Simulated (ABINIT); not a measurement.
# SiC (Moissanite 3C) in ABINIT: the effect of functional

Crystal: SiC (Moissanite 3C).

```
Si C
1.0
     0.00000    2.17900    2.17900
     2.17900    0.00000    2.17900
     2.17900    2.17900    0.00000
Si C
1 1
Direct
  0.00000 0.00000 0.00000
  0.75000 0.75000 0.75000
```

Alike in all runs:

- Program: ABINIT 10.8.3 (patched build)
- Task: single point
- Potentials or basis: JTH PAW PBE v2.0
- Cutoff: 626 eV
- k mesh: 10 × 10 × 10
- Occupations: fermi-dirac, width 0.05 eV
- Spin: no spin polarisation

Q: One run gave: gap on the mesh 1.24 eV; pressure -1.1 GPa. Which functional did it use?
A. SCAN
B. AM05
C. revPBE
D. WC
E. LDA

A: B.

```csv
functional,gap on the mesh (eV),pressure (GPa)
PBE,1.36,2.8
LDA,1.31,-4.2
PBEsol,1.24,-0.6
RPBE,1.38,5.8
BLYP,1.70,8.1
AM05,1.24,-1.1
r2SCAN,1.69,1.2
SCAN,1.67,1.2
revPBE,1.37,5.1
PW91,1.40,2.5
WC,1.28,-0.6
```

Caveats: the PAW data sets were made with another functional, which shifts forces and pressure a little (some runs).

A k mesh can miss the band edges.

Timing: 11 timed runs behind this (inputs of 2 atoms) took 8 to 36 s of wall time each (median 11 s), on one thread of Arm Neoverse V2. Of these: LDA single point, 8 s; r2SCAN single point, 36 s. The times give a sense of scale, and aren't a controlled comparison. The hosts were shared, so the times are rough.
